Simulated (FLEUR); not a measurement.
# Hf (Im-3m) in FLEUR: further runs

Runs on Hf. Level: PBEsol. Tasks: equation of state.

Everything below comes from runs of FLEUR MaX-R8.1 (later development tree). Logs are shortened: lines on timing, memory, paths and dates and some standing lists are left out, and cuts for length are marked.

## (1) The crystal as given

Symmetry: Im-3m, No. 229, cubic system. Conventional cell: a = 3.610 Å, b = 3.610 Å, c = 3.610 Å, α = 90.00°, β = 90.00°, γ = 90.00°. Hf (site symmetry m-3m) is surrounded by 8 Hf at 3.13 Å.

This isn't the form of Hf at room conditions, which is hcp.

## (2) Equation of state, PBEsol, 22.11 Å³/atom (volume scaled by 0.94)

The input, inp.xml:

```xml
<?xml version="1.0" encoding="UTF-8" standalone="no"?>
<fleurInput fleurInputVersion="0.39">
   <comment>
      Hf                                                                                                  
   </comment>
   <calculationSetup>
      <cutoffs Kmax="4.1" Gmax="12.7" GmaxXC="12.7" numbands="0"/>
      <scfLoop itmax="60" minDistance="0.00001" maxIterBroyd="15" imix="Anderson" alpha="0.05" precondParam="0.0" spinf="2.0" sdNocoIR="T"/>
      <coreElectrons ctail="T" frcor="F" kcrel="0" coretail_lmax="0"/>
      <xcFunctional name="PBEs" relativisticCorrections="F"/>
      <magnetism jspins="1"/>
      <soc l_soc="F" theta="0.0" phi="0.0" spav="F"/>
      <expertModes spex="0" secvar="F"/>
      <geometryOptimization l_f="F" forcealpha="1.0" forcemix="BFGS" epsdisp="0.0005" epsforce="0.0002"/>
      <ldaU l_linMix="F" mixParam="0.05" spinf="1.0"/>
   </calculationSetup>
   <cell>
      <bzIntegration valenceElectrons="26.0" mode="hist" fermiSmearingEnergy="0.00183747">
         <kPointListSelection listName="default-1"/>
         <!-- k-points included here -->
         <xi:include xmlns:xi="http://www.w3.org/2001/XInclude" href="kpts.xml"> </xi:include>
      </bzIntegration>
      <!-- symmetry operations included here -->
      <xi:include xmlns:xi="http://www.w3.org/2001/XInclude" href="sym.xml"> </xi:include>
      <bulkLattice scale="0.9795861087">
         <bravaisMatrix>
            <row-1>   -3.4109556549029998     3.4109556549029998     3.4109556549029998</row-1>
            <row-2>    3.4109556549029998    -3.4109556549029998     3.4109556549029998</row-2>
            <row-3>    3.4109556549029998     3.4109556549029998    -3.4109556549029998</row-3>
         </bravaisMatrix>
      </bulkLattice>
   </cell>
   <atomSpecies>
      <species name="Hafnium (Hf)" element="Hf" atomicNumber="72">
         <mtSphere radius="2.66" gridPoints="879" logIncrement="0.015"/>
         <atomicCutoffs lmax="10" lnonsphr="10"/>
         <electronConfig flipSpins="F">
            <coreConfig>(1s1/2) (2s1/2) (2p1/2) (2p3/2) (3s1/2) (3p1/2) (3p3/2) (4s1/2) (3d3/2) (3d5/2) (4p1/2) (4p3/2) (4d3/2) (4d5/2)</coreConfig>
            <valenceConfig>(5s1/2) (5p1/2) (5p3/2) (6s1/2) (4f5/2) (4f7/2) (5d3/2) (5d5/2)</valenceConfig>
            <stateOccupation state="(5d3/2)" spinUp="0.400000" spinDown="0.400000"/>
            <stateOccupation state="(5d5/2)" spinUp="0.600000" spinDown="0.600000"/>
         </electronConfig>
         <energyParameters s="6" p="6" d="5" f="4"/>
         <lo type="SCLO" l="0" n="5" eDeriv="0"/>
         <lo type="SCLO" l="1" n="5" eDeriv="0"/>
         <lo type="SCLO" l="2" n="5" eDeriv="2"/>
         <lo type="SCLO" l="3" n="4" eDeriv="2"/>
      </species>
   </atomSpecies>
   <atomGroups>
      <atomGroup species="Hafnium (Hf)">
         <relPos label="                   1">.0000000000 .0000000000 .0000000000</relPos>
         <force calculate="T" relaxXYZ="TTT"/>
      </atomGroup>
   </atomGroups>
   <output dos="F" band="F" slice="F">
      <checks vchk="F" cdinf="F"/>
      <bandDOS minEnergy="-.5*Htr" maxEnergy="0.5*Htr" sigma="0.015" storeEVData="T"/>
      <vacuumDOS vacdos="F" integ="F" star="F" nstars="0" locx1="0.0" locy1="0.0" locx2="0.0" locy2="0.0" nstm="0" tworkf="0.0"/>
      <unfoldingBand unfoldBand="F" supercellX="1" supercellY="1" supercellZ="1"/>
      <plotting iplot="0" polar="F">
         <plot TwoD="T" vec1="  1.0  0.0  0.0" vec2="  0.0  1.0  0.0" vec3="  0.0  0.0  1.0" zero="  0.0  0.0  0.0" file="plot"/>
      </plotting>
      <chargeDensitySlicing numkpt="0" minEigenval="0.0" maxEigenval="0.0" nnne="0" pallst="F"/>
      <specialOutput eonly="F"/>
      <moessbauerParams electricFieldGradient="T" isomerShift="T" coreHyperfine="T" valenceHyperfine="T"/>
      <magneticCircularDichroism mcd="F" energyLo="-10.0" energyUp="0.0"/>
   </output>
  <!-- We include the file relax.xml here to enable relaxations (see documentation) -->
  <xi:include xmlns:xi="http://www.w3.org/2001/XInclude" href="relax.xml"> <xi:fallback/> </xi:include>
</fleurInput>
```

Potentials or basis: all-electron, FLAPW.

Command:

```
> inpgen -f crystal.txt -profile fastHighL
> # inp.xml edited to the form shown
> fleur_MPI
```

The program printed:

```text
Welcome to FLEUR        (www.flapw.de)
      MaX-Release 8.1          (www.max-centre.eu)

 ========== k-point set info ==========
 Selected k-point list: default-1
 k-point list type: mesh
 10 x 10 x 10
 Number of k points: 47

 ------------Calculation Setup---------------------------
 Number of MPI-tasks      :            1
 Number of PE/node        :            1
 Number of OMP-threads    :            1
 Most efficient MPI parallelization for:
           1          47
 Additional eigenvalue parallelization possible
 Number of basis functions:          216
 Approximate size of matrices (H+S) per k-point:         0.001 GB
 --------------------------------------------------------
 Iteration:     1   Distance:       8.74472207 me/bohr^3
 Iteration:     2   Distance:       7.79790599 me/bohr^3
 Iteration:     3   Distance:       4.27257607 me/bohr^3
 Iteration:     4   Distance:       1.01911031 me/bohr^3
 Iteration:     5   Distance:       0.82571248 me/bohr^3
 Iteration:     6   Distance:       0.25849964 me/bohr^3
 Iteration:     7   Distance:       0.24634530 me/bohr^3
 Iteration:     8   Distance:       0.02508541 me/bohr^3
 Iteration:     9   Distance:       0.00421970 me/bohr^3
 Iteration:    10   Distance:       0.00411945 me/bohr^3
 Iteration:    11   Distance:       0.00012818 me/bohr^3
 Iteration:    12   Distance:       0.00015184 me/bohr^3
 Iteration:    13   Distance:       0.00000247 me/bohr^3

 ********************************************************************
 Run finished successfully
 Stop message:
   all done
 ********************************************************************
```

out.xml (last iteration):

```text
<iteration numberForCurrentRun="   13" overallNumber="   13">
         <energyParameters units="Htr">
            <atomicEP atomType="1" spin="1" branch="6s" branchLowest="-1.84" branchHighest="1.85" value="0.2714925137"/>
            <atomicEP atomType="1" spin="1" branch="6p" branchLowest="-0.64" branchHighest="2.68" value="0.4064905167"/>
            <atomicEP atomType="1" spin="1" branch="5d" branchLowest="-6.97" branchHighest="0.90" value="0.4198845843"/>
            <atomicEP atomType="1" spin="1" branch="4f" branchLowest="-9.99" branchHighest="-0.01" value="0.0068482967"/>
            <loAtomicEP atomType="1" spin="1" branch="5s" branchLowest="-18.18" branchHighest="-1.84" value="-1.8578703523"/>
            <loAtomicEP atomType="1" spin="1" branch="5p" branchLowest="-13.28" branchHighest="-0.64" value="-0.7248855375"/>
            <loAtomicEP atomType="1" spin="1" branch="5d" branchLowest="-6.97" branchHighest="0.90" value="0.4166895855"/>
            <loAtomicEP atomType="1" spin="1" branch="4f" branchLowest="-9.99" branchHighest="-0.01" value="-0.0145357081"/>
         </energyParameters>
         <eigenvalues>
            <eigenvaluesAt spin="1" ikpt="1" k_x="0.00000000" k_y="0.00000000" k_z="0.00000000">
                      -1.8604037518       -0.6926310438       -0.6926310438       -0.6926310438       -0.0219808570
                      -0.0219808570       -0.0219808570       -0.0192129235       -0.0192129235       -0.0192129235
                      -0.0180473078        0.1397299915        0.4549831555        0.4549831555        0.4549831555
                       0.5589323297        0.5589323297        0.8898531230        0.8898531230        0.8898531230
                       1.2435181265
            </eigenvaluesAt>
            <eigenvaluesAt spin="1" ikpt="2" k_x="0.00000000" k_y="0.00000000" k_z="0.10000000">
                      -1.8601528747       -0.6958507956       -0.6936355723       -0.6926451359       -0.0218955571
                      -0.0217875996       -0.0217854201       -0.0193954061       -0.0192855481       -0.0192767937
                      -0.0182892410        0.1533648168        0.4457110412        0.4508387964        0.4686921440
                       0.5456576457        0.5590149213        0.9019649755        0.9143833134        0.9255340259
                       1.1457257063
            </eigenvaluesAt>
            <eigenvaluesAt spin="1" ikpt="3" k_x="0.00000000" k_y="0.00000000" k_z="0.20000000">
                      -1.8594948138       -0.7040561283       -0.6962408935       -0.6926832348       -0.0217117364
                      -0.0212765184       -0.0212630203       -0.0198341551       -0.0196973525       -0.0194072188
                      -0.0186597963        0.1903371739        0.4242299420        0.4319455523        0.5084732669
                       0.5364762528        0.5615376201        0.9118024839        0.9665065889        0.9810589911
                       1.0799283649
            </eigenvaluesAt>
            <eigenvaluesAt spin="1" ikpt="4" k_x="0.00000000" k_y="0.00000000" k_z="0.30000000">
                      -1.8586785755       -0.7137880231       -0.6994135584       -0.6927327887       -0.0215997997
                      -0.0208467844       -0.0206287311       -0.0204662457       -0.0200624378       -0.0194535920
                      -0.0187710049        0.2368458506        0.4016452657        0.4121859623        0.5466194065
                       0.5698698440        0.5698958377        0.8663061098        0.8932715714        1.0762412898
                       1.0935484640
            </eigenvaluesAt>
         </eigenvalues>
         <bandgap value="0.0249355553" units="eV"/>
         <sumValenceSingleParticleEnergies value="-6.9074917178" units="Htr"/>
         <FermiEnergy value="0.3999714256" units="Htr"/>
         <valenceDensity>
            <mtCharges spin="1">
               <mtCharge atomType="1" total="24.1103283" s="2.3795432" p="6.1518762" d="1.5844442" f="13.9905656"/>
            </mtCharges>
            <spinDependentCharge spin="1" total="26.0000000" interstitial="1.8896717" mtSpheres="24.1103283"/>
            <totalCharge value="26.0000000000"/>
         </valenceDensity>
         <coreStates atomType="     1" atomicNumber=" 72" spin="1" kinEnergy="  16342.6559367648" eigValSum="  -9216.9002580811" lostElectrons=" 0.000001">
            <state n="1" l="0" j="0.5" energy="-2394.6189957362" weight="1.0000000000"/>
            <state n="2" l="0" j="0.5" energy="-408.7830776168" weight="1.0000000000"/>
            <state n="2" l="1" j="0.5" energy="-390.3985205688" weight="1.0000000000"/>
            <state n="2" l="1" j="1.5" energy="-346.6199256634" weight="2.0000000000"/>
            <state n="3" l="0" j="0.5" energy="-92.6720196937" weight="1.0000000000"/>
            <state n="3" l="1" j="0.5" energy="-84.5241535820" weight="1.0000000000"/>
            <state n="3" l="1" j="1.5" energy="-75.1431137042" weight="2.0000000000"/>
            <state n="4" l="0" j="0.5" energy="-18.1823553416" weight="1.0000000000"/>
            <state n="3" l="2" j="1.5" energy="-61.3521326084" weight="2.0000000000"/>
            <state n="3" l="2" j="2.5" energy="-59.3056385173" weight="3.0000000000"/>
            <state n="4" l="1" j="0.5" energy="-14.8459939443" weight="1.0000000000"/>
            <state n="4" l="1" j="1.5" energy="-12.6958283860" weight="2.0000000000"/>
            <state n="4" l="2" j="1.5" energy="-7.2134812675" weight="2.0000000000"/>
            <state n="4" l="2" j="2.5" energy="-6.8197112488" weight="3.0000000000"/>
         </coreStates>
         <allElectronCharges>
            <spinDependentCharge spin="1" total="72.0000000" interstitial="1.8896727" mtSpheres="70.1103273"/>
            <totalCharge value="71.9999999995"/>
         </allElectronCharges>
         <moessbauerParams unitsHFF="kG" unitsIS="e/bohr^3" unitsEFG="Htr/bohr^2">
            <coreIsomerShift atomType="1" isTotal="1280492.33893">
               <shell n="1" l="0" isomerShift="1075900.05890"/>
               <shell n="2" l="0" isomerShift="151307.51200"/>
               <shell n="2" l="1" isomerShift="8621.87773"/>
               <shell n="3" l="0" isomerShift="33733.30546"/>
               <shell n="3" l="1" isomerShift="2144.39798"/>
               <shell n="4" l="0" isomerShift="8272.46897"/>
               <shell n="3" l="2" isomerShift="0.00081"/>
               <shell n="4" l="1" isomerShift="512.71687"/>
               <shell n="4" l="2" isomerShift="0.00020"/>
            </coreIsomerShift>
            <isomerShift atomType="1" nucleusRadius="0.0001330" averageDensity="1281945.15973"/>
            <electricFieldGradient atomType="1" VXX="0.00000" VYY="0.00000" VZZ="0.00000" asymParam="0.00000">
            </electricFieldGradient>
         </moessbauerParams>
         <totalEnergy                                    value="   -15093.2804686856" units="Htr">
            <sumOfEigenvalues                            value="    -9223.8077497990">
               <coreElectrons value="-9216.9002580811"/>
               <valenceElectrons value="-6.9074917178"/>
            </sumOfEigenvalues>
            <densityCoulombPotentialIntegral value="-25705.6249655898"/>
            <densityEffectivePotentialIntegral value="-26107.7194895542"/>
            <chargeDenXCDenIntegral value="-305.3300241972"/>
            <FockExchangeEnergyValence value="0.0000000000"/>
            <FockExchangeEnergyCore value="0.0000000000"/>
            <atomTypeDependentContributions atomType="1">
               <electronNucleiInteractionDifferentMTs value="18780.8461479425"/>
               <MadelungTerm value="-38.2035535063"/>
            </atomTypeDependentContributions>
            <tkbTimesEntropy value="0.0004927394"/>
            <freeEnergy value="-15093.2809614250"/>
            <extrapolationTo0K value="-15093.2807150553"/>
         </totalEnergy>
         <densityConvergence units="me/bohr^3">
            <chargeDensity spin="1" distance="0.0000024664"/>
         </densityConvergence>
      </iteration>
```

It took 13 s on 1 thread of Arm Neoverse V2, shared host; peak memory 0.07 GiB.

What came out:

* Free energy: -410709.0980 eV
* Band gap on the k mesh: none (metal or under the smearing width)
* Valence electrons inside the program's atomic spheres: Hf 24.11 (radii Hf 2.66 bohr)

## (3) Equation of state, PBEsol, 22.58 Å³/atom (volume scaled by 0.96)

Changes to inp.xml since step 2:

```diff
@@ -24,3 +24,3 @@
       <xi:include xmlns:xi="http://www.w3.org/2001/XInclude" href="sym.xml"> </xi:include>
-      <bulkLattice scale="0.9795861087">
+      <bulkLattice scale="0.9864848297">
          <bravaisMatrix>
```

Potentials or basis: all-electron, FLAPW.

Command:

```
> inpgen -f crystal.txt -profile fastHighL
> # inp.xml edited to the form shown
> fleur_MPI
```

Wall time 13 s (1 thread of Arm Neoverse V2, shared host); peak memory 0.07 GiB.

Results (log left out):

- Free energy: -410709.0841 eV
- Band gap on the k mesh: none (metal or under the smearing width)
- Valence electrons inside the program's atomic spheres: Hf 24.07 (radii Hf 2.66 bohr)

## (4) Equation of state, PBEsol, 23.05 Å³/atom (volume scaled by 0.98)

Changes to inp.xml since step 3:

```diff
@@ -24,3 +24,3 @@
       <xi:include xmlns:xi="http://www.w3.org/2001/XInclude" href="sym.xml"> </xi:include>
-      <bulkLattice scale="0.9864848297">
+      <bulkLattice scale="0.9932883884">
          <bravaisMatrix>
```

Command:

```
> inpgen -f crystal.txt -profile fastHighL
> # inp.xml edited to the form shown
> fleur_MPI
```

Wall time 13 s (1 thread of Arm Neoverse V2, shared host); peak memory 0.07 GiB.

Results (log left out):

```
Free energy                                           : -410709.0649 eV
Band gap on the k mesh                                : none (metal or under the smearing width)
Valence electrons inside the program's atomic spheres : Hf 24.04 (radii Hf 2.66 bohr)
```

## (5) Equation of state, PBEsol, 23.52 Å³/atom

Changes to inp.xml since step 4:

```diff
@@ -24,3 +24,3 @@
       <xi:include xmlns:xi="http://www.w3.org/2001/XInclude" href="sym.xml"> </xi:include>
-      <bulkLattice scale="0.9932883884">
+      <bulkLattice scale="1.0000000000">
          <bravaisMatrix>
```

Command:

```
> inpgen -f crystal.txt -profile fastHighL
> # inp.xml edited to the form shown
> fleur_MPI
```

It took 14 s on 1 thread of Arm Neoverse V2, shared host; peak memory 0.07 GiB.

Results (log left out):

```yaml
Free_energy: -410709.0408 eV
Band_gap_on_the_k_mesh: none (metal or under the smearing width)
Valence_electrons_inside_the_program's_atomic_spheres: Hf 24.01 (radii Hf 2.66 bohr)
```

## (6) Equation of state, PBEsol, 23.99 Å³/atom (volume scaled by 1.02)

Changes to inp.xml since step 5:

```diff
@@ -24,3 +24,3 @@
       <xi:include xmlns:xi="http://www.w3.org/2001/XInclude" href="sym.xml"> </xi:include>
-      <bulkLattice scale="1.0000000000">
+      <bulkLattice scale="1.0066227096">
          <bravaisMatrix>
```

Potentials or basis: all-electron, FLAPW.

Command:

```
> inpgen -f crystal.txt -profile fastHighL
> # inp.xml edited to the form shown
> fleur_MPI
```

Wall time 14 s (1 thread of Arm Neoverse V2, shared host); peak memory 0.07 GiB.

The run converged. Its results:

| Item | Value |
| --- | --- |
| Free energy | -410709.0122 eV |
| Band gap on the k mesh | none (metal or under the smearing width) |
| Valence electrons inside the program's atomic spheres | Hf 23.97 (radii Hf 2.66 bohr) |

## (7) Equation of state, PBEsol, 24.46 Å³/atom (volume scaled by 1.04)

Changes to inp.xml since step 6:

```diff
@@ -24,3 +24,3 @@
       <xi:include xmlns:xi="http://www.w3.org/2001/XInclude" href="sym.xml"> </xi:include>
-      <bulkLattice scale="1.0066227096">
+      <bulkLattice scale="1.0131594038">
          <bravaisMatrix>
```

Command:

```
> inpgen -f crystal.txt -profile fastHighL
> # inp.xml edited to the form shown
> fleur_MPI
```

Run time: 14 s. Hardware: 1 thread of Arm Neoverse V2, shared host; peak memory 0.07 GiB.

It converged, with:

| Item | Value |
| --- | --- |
| Free energy | -410708.9796 eV |
| Band gap on the k mesh | none (metal or under the smearing width) |
| Valence electrons inside the program's atomic spheres | Hf 23.94 (radii Hf 2.66 bohr) |

## (8) Equation of state, PBEsol, 24.93 Å³/atom (volume scaled by 1.06)

Changes to inp.xml since step 7:

```diff
@@ -24,3 +24,3 @@
       <xi:include xmlns:xi="http://www.w3.org/2001/XInclude" href="sym.xml"> </xi:include>
-      <bulkLattice scale="1.0131594038">
+      <bulkLattice scale="1.0196128224">
          <bravaisMatrix>
```

Command:

```
> inpgen -f crystal.txt -profile fastHighL
> # inp.xml edited to the form shown
> fleur_MPI
```

Run time: 14 s. Hardware: 1 thread of Arm Neoverse V2, shared host; peak memory 0.07 GiB.

It converged, with:

```yaml
Free_energy: -410708.9435 eV
Band_gap_on_the_k_mesh: none (metal or under the smearing width)
Valence_electrons_inside_the_program's_atomic_spheres: Hf 23.92 (radii Hf 2.66 bohr)
```

## (9) Equation of state, PBEsol

Potentials or basis: all-electron, FLAPW.

No new run: the results of the series are fitted here.

Results:

```
Equilibrium volume : 21.32 Å³/atom (rough: see the caveat)
Bulk modulus       : 109 GPa (rough)
```

Energy against volume, from the lowest point:
```
volume (Å³/atom)  energy (meV/atom)
          22.112               0.00
          22.582              13.83
          23.052              33.04
          23.523              57.18
          23.993              85.73
          24.464             118.31
          24.934             154.50
```

Caveat: the minimum lies near or beyond the end of the volumes run. The run has no spin-orbit coupling, so splittings on Hf are missing.
